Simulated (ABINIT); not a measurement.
ZrS2 in ABINIT: convergence with boxcutmin

Input of the first run (boxcutmin 1.3); the others differ in this setting and in those tied to it:

The input run.abi:

```
# Pseudopotentials
pp_dirpath "./"
pseudos "Zr.LDA_PW-JTH.xml, S.LDA_PW-JTH.xml"

# Structure
acell 6.9757020403 6.9757020403 11.4159810467
rprim
     1.0000000000     0.0000000000     0.0000000000
    -0.5000000000     0.8660254038     0.0000000000
     0.0000000000     0.0000000000     1.0000000000
ntypat 2
znucl 40 16
natom 3
typat 1 2 2
xcart
     0.0111576354     0.0088744276     0.0074546356
    -0.0484741535     4.0365898665     2.7810243108
     3.4805962901     2.0940145216     8.6195337455
chkprim 0
chksymtnons 0
tolsym 1.0e-6

# Plane-wave basis
ecut 20.0
pawecutdg 40.0

# k points
kptopt 1
ngkpt 7 7 4
nshiftk 1
shiftk 0.0 0.0 0.0

# Exchange and correlation
ixc 7

# Bands and occupations
nband 16
occopt 4
tsmear 0.00367493

# SCF cycle
nstep 100
tolvrs 1.0e-9
boxcutmin 1.3

# Output
iomode 3
prtwf 0
prtden 0
prteig 0
prtebands 0
```

Potentials or basis: JTH PAW LDA v2.0.

The run is started by

```console
$ abinit run.abi > log 2>&1
```

The cell isn't the ideal one: atoms moved at random, drawn with an rms of 0.05 Å.

The cell is a database's computed one.

Hardware: 1 thread of Arm Neoverse V1 (shared host).

The values tried are 1.3, 1.5, 1.7, 1.85, 2, 2.3, 2.7, loosest first. From which on does the largest force stay within 0.005 eV/Å of the tightest run that finished?

From 2 on.

```
boxcutmin  energy less the tightest run (meV/atom)  pressure (GPa)  largest force (eV/Å)  SCF cycles  CPU time (s)  peak memory (GiB)
      1.3                                    -0.41           -6.51                 0.752          12            63               0.17
      1.5                                    -0.01           -6.46                 0.738          12            76               0.17
      1.7                                     0.00           -6.47                 0.754          12            79               0.18
     1.85                                    -0.06           -6.48                 0.761          13           100               0.19
        2                                    -0.04           -6.49                 0.755          13           110               0.19
      2.3                                    -0.05           -6.47                 0.756          13           150               0.21
      2.7                                     0.00           -6.47                 0.755          13           200               0.24
```

Against the tightest run, the energy stays within 1 meV/atom from 1.3 on; the pressure stays within 0.1 GPa from 1.3 on. The tightest run that finished is the yardstick and may itself not be fully converged.
